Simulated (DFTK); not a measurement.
# SiC (Moissanite 3C) (F-43m) in DFTK: further runs, part 2 of 2

DFTK 0.8.2. The steps go on from the part before.

## 5. Band structure, r2SCAN

run.jl

```julia
using DFTK
using PseudoPotentialData
using Unitful, UnitfulAtomic
using LinearAlgebra, Printf
include("save.jl")
disable_threading()

lines     = readlines("SiC.xyz")
cell_ang  = reshape(parse.(Float64, split(match(r"Lattice=\"([^\"]+)\"", lines[2])[1])), 3, 3)
lattice   = austrip(1u"Å") * cell_ang
symbols   = [Symbol(split(l)[1]) for l in lines[3:end]]
positions = [round.(cell_ang \ parse.(Float64, split(l)[2:4]); digits=9) for l in lines[3:end]]
pseudopotentials = PseudoFamily("cp2k.nc.sr.pbe.v0_1.semicore.gth")
elements = Dict(s => ElementPsp(s, pseudopotentials) for s in unique(symbols))
atoms    = [elements[s] for s in symbols]

build_model(lattice, positions; symmetries=true) =
    model_DFT(lattice, atoms, positions;
              functionals=r2SCAN(),
              temperature=austrip(0.05u"eV"),
              smearing=Smearing.FermiDirac(),
              symmetries)
Ecut  = 76.0  # hartree
kgrid = [8, 8, 8]
tol   = 1e-6
to_GPa = ustrip(uconvert(u"GPa", 1u"hartree/bohr^3"))

model = build_model(lattice, positions)
basis = PlaneWaveBasis(model; Ecut, kgrid)
display(basis)
scfres = self_consistent_field(basis;
                               tol,
                               nbandsalg=AdaptiveBands(model; n_bands_converge=9),
                               solver=ScfAndersonSolver())
display(scfres.energies)
@printf "Fermi level: %.6f eV\n" ustrip(auconvert(u"eV", something(scfres.εF, NaN)))
forces = compute_forces_cart(scfres)
println("Forces (eV/Å)")
for (s, f) in zip(symbols, forces)
    @printf "%-3s %12.6f %12.6f %12.6f\n" s ustrip.(auconvert.(u"eV/Å", f))...
end
stress = compute_stresses_cart(scfres)
println("Stress (GPa)")
display(round.(stress * to_GPa; digits=4))
println("Levels at the first k-point (eV): ", round.(ustrip.(auconvert.(u"eV", scfres.eigenvalues[1][1:scfres.n_bands_converge])); digits=4))
save_scf!(scfres; forces, stress)

points = Dict("G" => [0.0, 0.0, 0.0], "K" => [0.375, 0.375, 0.75], "L" => [0.5, 0.5, 0.5], "U" => [0.625, 0.25, 0.625], "W" => [0.5, 0.25, 0.75], "X" => [0.5, 0.0, 0.5])
segments = [("G", "X", 7), ("X", "W", 4), ("W", "K", 3), ("K", "G", 7), ("G", "L", 6), ("L", "U", 4), ("U", "W", 3), ("W", "L", 5), ("L", "K", 4), ("U", "X", 3)]
kcoords = vcat([[points[a] + t * (points[b] - points[a]) for t in range(0, 1, n)] for (a, b, n) in segments]...)
bands = compute_bands(scfres, ExplicitKpoints(kcoords); n_bands=11, tol=1e-5)
for (k, ε) in zip(bands.basis.kpoints, bands.eigenvalues)
    @printf "%d %8.4f %8.4f %8.4f " k.spin k.coordinate...
    println(join([@sprintf("%9.4f", e) for e in ustrip.(auconvert.(u"eV", ε .- scfres.εF))]))
end
results["band_energies"] = rows(bands.eigenvalues); results["band_kpoints"] = rows(kcoords)
```

SiC.xyz

```xyz
2
Lattice="0.0000000000 2.1790000000 2.1790000000 2.1790000000 0.0000000000 2.1790000000 2.1790000000 2.1790000000 0.0000000000" Properties=species:S:1:pos:R:3 pbc="T T T"
Si     0.0000000000      0.0000000000      0.0000000000
C      3.2685000000      3.2685000000      3.2685000000
```

Potentials or basis: cp2k.nc.sr.pbe.v0_1.semicore.gth (PBE, GTH).

Command:

```console
julia --threads=1 run.jl  # save.jl only writes the numbers to a file and isn't shown; printed stress counts tension as positive
```

It converged, with:

* Free energy: -262.5453 eV
* Pressure: -0.7 GPa
* Band gap on the k mesh: 1.70 eV, indirect (least direct gap 5.08 eV)
* Band gap along the path: 1.70 eV, indirect (least direct gap 5.08 eV)

Levels at the corners of the path, in eV from the valence-band top:
```tsv
point	band 2	band 3	band 4	band 5	band 6	band 7
Γ	0.00	0.00	0.00	6.57	7.76	7.76
X	-8.18	-3.38	-3.38	1.70	4.70	15.13
W	-7.39	-5.21	-4.86	5.76	10.06	10.06
K	-7.64	-5.76	-2.75	3.51	8.34	12.71
Γ	0.00	0.00	0.00	6.57	7.76	7.76
L	-8.92	-1.13	-1.13	5.78	7.73	7.73
U	-7.64	-5.76	-2.75	3.51	8.34	12.71
W	-7.39	-5.21	-4.86	5.76	10.06	10.06
L	-8.92	-1.13	-1.13	5.78	7.73	7.73
K	-7.64	-5.76	-2.75	3.51	8.34	12.71
U	-7.64	-5.76	-2.75	3.51	8.34	12.71
X	-8.18	-3.38	-3.38	1.70	4.70	15.13
```

Caveat: GTH potentials come without recommended cutoffs, and this one wasn't checked for convergence; the potentials were made for another functional, which shifts forces and pressure.

## 6. Overview

```tsv
level	potentials or basis	k mesh	cutoff (eV)	SCF solver	gap on the mesh (eV)	pressure (GPa)
LDA	cp2k.nc.sr.lda.v0_1.largecore.gth (LDA, GTH)	10 × 10 × 10	1551	-	1.34	-7.2
BJ06	cp2k.nc.sr.pbe.v0_1.semicore.gth (PBE, GTH)	8 × 8 × 8	2068	-	1.62	-
PBEsol	cp2k.nc.sr.pbe.v0_1.largecore.gth (PBE, GTH)	10 × 10 × 10	1578	-	1.22	-
r2SCAN	cp2k.nc.sr.pbe.v0_1.semicore.gth (PBE, GTH)	8 × 8 × 8	2068	ScfAndersonSolver	1.70	-0.7
```

Alike in all rows: task band structure; no spin polarisation; cell as given; smearing fermi-dirac 0.05 eV.

Caveats: GTH potentials come without recommended cutoffs, and this one wasn't checked for convergence (some runs); the potentials were made for another functional, which shifts forces and pressure (some runs); the program leaves the constant c of mgga_x_tb09 at 1, so the potential is Becke-Johnson's (BJ06) and not Tran and Blaha's, with levels but no total energy (some runs); the program warned that the kinetic-energy density falls under its von Weizsäcker bound, which can give unphysical results (some runs).

Absolute energies hang on the potentials; compare differences alone.

## 7. Comparison with measurements

Step 2. A measured gap of SiC is 2.4 eV (indirect; quoted in “Insight into the structural, elastic and electronic properties of a new orthorhombic 6O-SiC polytype”, 2020, pmc:7200658); the calculated 1.34 eV misses it by -1.06 eV. The value is that of LDA, without temperature or zero-point motion. Semilocal functionals fall short of measured gaps as a rule.

Step 3. Against the measured gap of SiC, 2.4 eV (indirect; quoted in “Insight into the structural, elastic and electronic properties of a new orthorhombic 6O-SiC polytype”, 2020, pmc:7200658), the calculated 1.62 eV is off by -0.78 eV. The value is that of BJ06, without temperature or zero-point motion.

Step 4. A measured gap of SiC is 2.4 eV (indirect; quoted in “Insight into the structural, elastic and electronic properties of a new orthorhombic 6O-SiC polytype”, 2020, pmc:7200658); the calculated 1.22 eV misses it by -1.18 eV. The value is that of PBEsol, without temperature or zero-point motion. Semilocal functionals fall short of measured gaps as a rule.

Step 5. Measured gap of SiC: 2.4 eV (indirect; quoted in “Insight into the structural, elastic and electronic properties of a new orthorhombic 6O-SiC polytype”, 2020, pmc:7200658). This calculation gives 1.70 eV (-0.70 eV). The value is that of r2SCAN, without temperature or zero-point motion.
